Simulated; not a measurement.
(001) slab cut from the bulk of C, 15 Å of vacuum:

```xyz
8
Lattice="2.4592 0.0000 0.0000 -1.2296 2.1292 0.0000 0.0000 0.0000 25.9848" Properties=species:S:1:pos:R:3 pbc="T T T"
C     1.2296    0.3548    7.5000
C     1.2296    1.7744    7.5000
C     0.0000    0.3548   11.1616
C     0.0000    1.7744   11.1616
C     1.2296    0.3548   14.8232
C     1.2296    1.7744   14.8232
C     0.0000    0.3548   18.4848
C     0.0000    1.7744   18.4848
```

The calculation used DFT PBEsol, scalar-relativistic, plane waves, PAW. Plane waves to 420 eV, a k mesh through Γ of 15×15×1 on the computed 8-atom cell and Gaussian smearing (0.10 eV); no spin polarisation. A dipole correction removes the field between periodic images along c.

This base run converges in 6 iterations with a largest force of 0.002 eV/Å and a work function of 4.32 eV on the top face.

One setting at a time is then changed, some of them on purpose to poor values; changes count from the base run, energies are extrapolated to zero smearing, γ keeps the base's bulk energy, atoms stay where they are, a change of functional drops any dispersion correction, and risky runs are capped at 50 to 100 iterations.

Q: What happens with vacuum of 10 Å?

A: It converges in 7 iterations; ΔE (meV/atom) +0.1, Δγ (J/m²) +0.001, Δφ top (eV) 0.00, largest force (eV/Å) 0.002, largest change of a force (eV/Å) 0.000.

Q: What happens with k mesh 22×22×1?

A: It converges in 7 iterations; ΔE (meV/atom) -1.0, Δγ (J/m²) -0.012, largest force (eV/Å) 0.008, largest change of a force (eV/Å) 0.007.

Q: What happens with functional r2SCAN (500 eV)?

A: It converges in 6 iterations; Δφ top (eV) -0.04, largest force (eV/Å) 0.010, largest change of a force (eV/Å) 0.009.

Q: What happens with the slab thinned to 4 atoms (same faces, atoms at the bulk's places)?

A: It converges in 7 iterations; ΔE (meV/atom) +0.9, Δγ (J/m²) 0.000, largest force (eV/Å) 0.002.

Q: What happens with at most 5 SCF iterations?

A: It doesn't converge (5 iterations).

 In some of the runs (vacuum 10, vacuum 5) charge leaks into the vacuum, so their work functions can be off.

The reference crystal is a form of C, which isn't its usual structure.

Cost: 10 runs of about 4.4 core-minutes in all, on Arm Neoverse V1 (shared hosts).